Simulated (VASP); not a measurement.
Crystal: Hf2S.

```
CELL_PARAMETERS angstrom
3.37427 0.00000 0.00000
-1.68714 2.92221 0.00000
0.00000 0.00000 11.71741
ATOMIC_POSITIONS crystal
Hf 0.33333 0.66667 0.10019
Hf 0.66667 0.33333 0.60019
Hf 0.33333 0.66667 0.39981
Hf 0.66667 0.33333 0.89981
S 0.00000 0.00000 0.25000
S 0.00000 0.00000 0.75000
```

The cell comes from a database or a generator and needn't be the stable form of this composition.

```yaml
Program: VASP 6.6.1
Task: single point
Functional: PBE
Potentials_or_basis: VASP PAW PBE potentials, release 64 (Hf_pv, S)
Cutoff: 520 eV
k_mesh: 9 × 9 × 3
Occupations: fermi-dirac, width 0.05 eV
Spin: no spin polarisation
```

On this cell: pressure 1.6 GPa; largest force 0.067 eV/Å; band gap on the k mesh none (metal or under the smearing width).

The same run follows on a disturbed copy (atoms moved at random, drawn with an rms of 0.05 Å):

```
CELL_PARAMETERS angstrom
3.37427 0.00000 0.00000
-1.68714 2.92221 0.00000
0.00000 0.00000 11.71741
ATOMIC_POSITIONS crystal
Hf 0.34133 0.65976 0.10036
Hf 0.66935 0.34297 0.60221
Hf 0.32641 0.66904 0.39462
Hf 0.65348 0.33976 0.90242
S 0.98357 0.99616 0.24823
S 0.99348 0.98250 0.75179
```

Q: What changes?

A: The energy (extrapolated to zero smearing) moves by +13.7 meV/atom; pressure 1.9 GPa; largest force 0.655 eV/Å; band gap on the k mesh none (metal or under the smearing width).

Forces in eV/Å, atoms in the order of the input:
```
Hf  -0.534  0.082  0.124
Hf  -0.034 -0.332 -0.357
Hf  -0.008 -0.080  0.649
Hf   0.383 -0.329 -0.416
S    0.402  0.100  0.008
S   -0.209  0.558 -0.007
```

Stress tensor (GPa, compression positive):
```
1.20 0.34 0.18
0.34 1.66 0.14
0.18 0.14 2.75
```

Timing: of two timed runs behind this (PBE single point; inputs of 6 atoms), the shorter took 1.7 min of wall time and the longer 8.4 min, on one MPI rank of Intel Xeon 6975P-C (Granite Rapids). Launch command: `mpirun -np 1 vasp_std > vasp.out`. The hosts were shared with other jobs, which can slow a run.
